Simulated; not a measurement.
**Strain and the gap of Ba₂PdO₃ (Immm)**

Ba₂PdO₃ (started from an entry of an open crystallographic database), relaxed with r2SCAN. The symmetry is Immm (No. 71, orthorhombic); a = 3.848 Å, b = 4.101 Å, c = 13.308 Å in the conventional setting, 17.51 Å³ an atom. Ba has 7 O at 2.66–2.81 Å; Pd has 4 O at 2.05–2.06 Å; O has 2 Pd at 2.05 Å and 4 Ba at 2.73 Å; O has 1 Pd at 2.06 Å and 5 Ba at 2.66–2.81 Å.

The axes x, y and z are those of this cell:
```
Ba Pd O
1.0
    -1.92423    2.05074    6.65416
     1.92423   -2.05074    6.65416
     1.92423    2.05074   -6.65416
Ba Pd O
2 1 3
Cartesian
  0.0000 0.0000 8.5892
  0.0000 0.0000 4.7191
  0.0000 0.0000 0.0000
  0.0000 2.0507 0.0000
  0.0000 0.0000 11.2504
  0.0000 0.0000 2.0579
```

Unstrained: HSE06 gives an indirect gap of 1.682 eV, from k = (-0.005, -0.005, -0.495) to X; the least direct gap is 2.128 eV at X. Meshes: HSE06 6×6×6. Strains are changes of length per length. After each strain the atoms were relaxed again with r2SCAN in this cell and within any symmetry left, so distortions that break it or need a larger cell weren't tested; points keep the names that they have in the unstrained zone. Spin-unpolarised throughout; all numbers are computed.

Changes of the least gap in eV (an overlap counts as a negative gap):
```json
{"strain": "isotropic +1.63 % on every length", "volume change (%)": "+5.0", "space group": "Immm", "HSE06": "-0.032"}
{"strain": "biaxial -5.69 % in x and y, z held", "volume change (%)": "-11.1", "space group": "Immm", "HSE06": "+0.125"}
```

Isotropic +1.63 % on every length. HSE06: the gap goes from 1.682 to 1.650 eV (-0.032 eV).

Biaxial -5.69 % in x and y, z held. HSE06: the gap goes from 1.682 to 1.807 eV (+0.125 eV).

Spin-orbit coupling is left out.

Where an edge lies off the special points, it is a point of the mesh or the k point where a search put PBE's edge or least direct gap, reused for the other functionals, whose own edges may lie a little apart.

Coordinates of k points refer to the reciprocal vectors of the primitive cell of the runs.

Cost: 3 timed runs behind this (HSE06 single point; inputs of 6 atoms) took 5.6 to 7.4 min of wall time each, on 4 threads of Arm Neoverse V1. Launch command: `dft run input.yaml --threads 4 --pin off --max-ram 4608MiB --backend cpu --events-out ev --progress --plain --runs-dir out`. The hosts were shared, so the times are rough. The program was a development build.
